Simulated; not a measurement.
**Structures of Ti3O: which is lowest?**

Plane-wave DFT with scalar-relativistic PAW potentials, cutoff 420 eV, Γ-centred meshes chosen by cell and gap, Gaussian smearing with energies taken to zero width. Every cell was relaxed (cell and atoms) in a run of its own, within the symmetry of its start. Functional: PBEsol.

Relaxed structures (starts from databases or built by putting these elements on another compound's sites):
A. P6_3/mcm, 8 atoms in the computed cell, a = 5.065 Å, c = 4.846 Å; sites (symmetry × multiplicity) Ti m2m × 6, O -3.m × 2; start: database
B. P-31c, 16 atoms in the computed cell, a = 5.100 Å, c = 9.373 Å; sites (symmetry × multiplicity) Ti 1 × 12, O 3.2 × 2 + 3.2 × 2; start: database
C. P312, 24 atoms in the computed cell, a = 5.097 Å, c = 14.084 Å; sites (symmetry × multiplicity) Ti 1 × 6 + 1 × 6 + 1 × 6, O 3.. × 2 + 3.. × 2 + 3.2 × 1 + 3.2 × 1; start: database

Rank them by energy. Could pressure change the order?

```tsv
structure	group	E − E(lowest) (meV/atom)	V (Å³/atom)	gap on mesh (eV)
B	P-31c	0.0	13.19	0.00
C	P312	5.8	13.20	0.00
A	P6_3/mcm	104	13.46	0.00
```

B is lowest, 6 meV/atom under C. The two lowest differ in volume by under 3 %, too little for a first-order estimate of what pressure does to that pair (other pairs aren't weighed here); with rigid cells even 3 % in favour of the higher one would need about 2 GPa. Other structures may lie lower than all of these, and vibrations aren't counted.

Spin polarisation was left out, and a magnetic state may lie lower.

Timing: 3 timed runs behind this (PBEsol cell relaxation; inputs of 8 to 24 atoms) took 2.6 to 22 min of wall time each, on 2 to 4 threads of various AMD EPYC, Arm Neoverse and Intel Xeon processors. Launch command of the longest: `dft run input.yaml --threads 4 --pin off --max-ram 10240MiB --backend cpu --events-out ev --progress --plain --runs-dir out`. The hosts were shared, and the program was a development build.
